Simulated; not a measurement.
A family in space group Pm-3m

These are results of DFT, PBE, all-electron LAPW, scalar-relativistic, not measurements.

All cells have space group Pm-3m and are held fixed (conventional cell and sites). Prototypes and MP cells are computed structures that needn't be known or stable phases of these compounds. Gaps are the smallest over the k mesh and a high-symmetry path; Bader charges come from PAW runs of the same cells. Semilocal functionals give too small gaps and can close them; gaps under 0.4 eV may also close off the mesh.

Spin–orbit coupling is left out, though it moves levels of the heavy atoms by tenths of an eV or more.

KCl: a = 3.63 Å, b = 3.63 Å, c = 3.63 Å; K 1a (0.000 0.000 0.000), Cl 1b (0.500 0.500 0.500); 7×7×7 mesh, smearing 0.01 eV, COD 1000050, reported
AgCl: a = 3.43 Å, b = 3.43 Å, c = 3.43 Å; Ag 1a (0.000 0.000 0.000), Cl 1b (0.500 0.500 0.500); 9×9×9 mesh, smearing 0.01 eV, MP-relaxed cell mp-726265
TlCl: a = 3.83 Å, b = 3.83 Å, c = 3.83 Å; Tl 1a (0.000 0.000 0.000), Cl 1b (0.500 0.500 0.500); 8×8×8 mesh, smearing 0.02 eV, COD 9008794, reported, may be off
RbCl: a = 3.74 Å, b = 3.74 Å, c = 3.74 Å; Rb 1a (0.000 0.000 0.000), Cl 1b (0.500 0.500 0.500); 7×7×7 mesh, smearing 0.02 eV, COD 1011313, reported
CsCl: a = 4.12 Å, b = 4.12 Å, c = 4.12 Å; Cs 1a (0.000 0.000 0.000), Cl 1b (0.500 0.500 0.500); 6×6×6 mesh, smearing 0.03 eV, COD 9008789, reported

```tsv
compound	P (GPa)	gap (eV)	Bader charges (e)
KCl	4.5	5.58	K +0.82, Cl -0.82
AgCl	-0.1	0.58	Ag +0.58, Cl -0.58
TlCl	1.3	2.08	Tl +0.70, Cl -0.70
RbCl	5.5	5.75	Rb +0.82, Cl -0.82
```

Question: Predict the row of CsCl (no spin polarisation).

Answer: P (GPa): 1.0, gap (eV): 5.27, Bader charges (e): Cs +0.83, Cl -0.83.

Cost: 10 timed runs behind this (inputs of 2 atoms) needed 4.8 to 12 s of wall time each (median 8.8 s), on one thread of Intel Xeon Platinum 8375C (Ice Lake), where recorded. Some hosts were shared with other jobs. The program was a development build.
